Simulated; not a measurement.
Na₃BrO, space group Pm-3m, a calculation of the elastic constants

Computed with the Python package of the program (0.2.0).

Run as a notebook:

In [1]:
```python
import dft as az
import numpy as np
```

In [2]:
```python
lattice = az.Lattice.of(
    (4.5331, 0.0, 0.0),
    (0.0, 4.5331, 0.0),
    (0.0, 0.0, 4.5331),
)
sites = [
    ('Na', (0.0, 0.5, 0.5)),
    ('Na', (0.5, 0.0, 0.5)),
    ('Na', (0.5, 0.5, 0.0)),
    ('Br', (0.0, 0.0, 0.0)),
    ('O', (0.5, 0.5, 0.5)),
]
xtal = az.Crystal(lattice=lattice)
for symbol, position in sites:
    xtal = xtal.atom(symbol, position)
```

In [3]:
```python
len(xtal.resolved().sites)
```
Out [3]:
```text
5
```

In [4]:
```python
job = (
    xtal.calculation()
    .basis(18 * az.Ha)
    .occupations(az.OccupationsMethod.FIXED)
    .kpoints(5, 5, 5)
)
done = job.elastic(az.ElasticMode.RELAXED_ION).run(threads=1)
elastic = done.elastic
```

In [5]:
```python
C = np.asarray(elastic.c_gpa)
for i in range(6):
    for j in range(i, 6):
        if abs(C[i, j]) > 0.05:
            print(f'C{i + 1}{j + 1} = {C[i, j]:.1f} GPa')
print('smallest eigenvalue of C:', round(elastic.stability.min_eigenvalue_gpa, 1), 'GPa; stable:', elastic.stability.stable)
# averaged moduli need a positive definite tensor
if elastic.stability.min_eigenvalue_gpa > 0:
    m = elastic.moduli
    print(f'K = {m.k_hill_gpa:.1f}, G = {m.g_hill_gpa:.1f}, E = {m.youngs_gpa:.1f} GPa, Poisson ratio {m.poisson:.3f}, K/G = {m.k_hill_gpa / m.g_hill_gpa:.2f}')
```
```text
C11 = 76.4 GPa
C12 = 19.7 GPa
C13 = 19.7 GPa
C22 = 76.4 GPa
C23 = 19.7 GPa
C33 = 76.4 GPa
C44 = 22.4 GPa
C55 = 22.4 GPa
C66 = 22.4 GPa
smallest eigenvalue of C: 22.4 GPa; stable: True
K = 38.6, G = 24.6, E = 60.9 GPa, Poisson ratio 0.237, K/G = 1.57
```

Reading the output:
- A positive definite tensor excludes instabilities under uniform strain alone; phonons elsewhere in the zone can still be imaginary.
- The cell stands under 1.7 GPa at these settings.
- No functional is typed, so the default, PBE, holds.
- The structure comes from a database of computed cells and needn't be a stable or known phase.
- The constants belong to the cell that was strained; where it wasn't relaxed first it may be under stress.
- Finished in 26 s on 1 thread of Arm Neoverse V2, on a shared host, peak memory 0.46 GiB.

(A comment or docstring line of the script was reworded after the run, the code is as it ran; lines on the test bed's own set-up are left out of the output.)
